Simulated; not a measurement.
The system is TaW.

```
W Ta
1.0
     1.61413   -2.30703    0.00000
     1.61413    2.30703    0.00000
     0.00000    0.00000    4.52140
W Ta
1 1
Direct
  0.50000 0.50000 0.50000
  0.00000 0.00000 0.00000
```

The cell comes from a database or a generator and needn't be the stable form of this composition.

```yaml
Program: an electronic-structure code
Task: relaxation of cell and atoms
Functional: PBEsol
Potentials_or_basis: built-in PAW
Cutoff: "420 eV (not typed: the program's choice for these potentials)"
k_mesh: 10 × 10 × 6
Occupations: fermi-dirac, width 0.05 eV
Spin: no spin polarisation
```

At the start: volume 16.84 Å³/atom.

**Question.** How do energy, volume and symmetry change on relaxing?

**Answer.** It ends after 6 steps and the volume is 16.51 Å³/atom (-2.0 %); space group Cmmm (No. 65, to 0.05 Å).

The path:
```tsv
step	energy change (eV)	largest force (eV/Å)	volume (Å³)
1	0.0000	0.0000	33.67
2	-0.0109	0.0000	33.07
3	-0.0110	0.0000	33.01
4	-0.0110	0.0000	33.01
5	-0.0110	0.0000	33.02
6	-0.0108	0.0000	33.02
```

Final structure:
```xyz
2
Lattice="1.6072 -2.2831 0.0000 1.6072 2.2831 0.0000 0.0000 0.0000 4.4989" Properties=species:S:1:pos:R:3 pbc="T T T"
W     1.6072    0.0000    2.2495
Ta    0.0000    0.0000    0.0000
```

Caveat: the plane-wave basis is chosen anew once the cell has moved, so the energies of steps on either side of that aren't comparable; the PAW data sets come from PBE, with cores solved anew for the run's functional, which leaves a small shift of forces and pressure.

Time and hardware: the PBEsol cell relaxation behind this (2 atoms in its input) took 35 s of wall time on 2 threads of AMD EPYC (Zen 3), with a peak memory of 0.41 GiB. Command: `dft run input.yaml --threads 2 --pin off --max-ram 5632MiB --backend cpu --events-out ev --progress --plain --runs-dir out`. The host was shared, and the program was a development build.
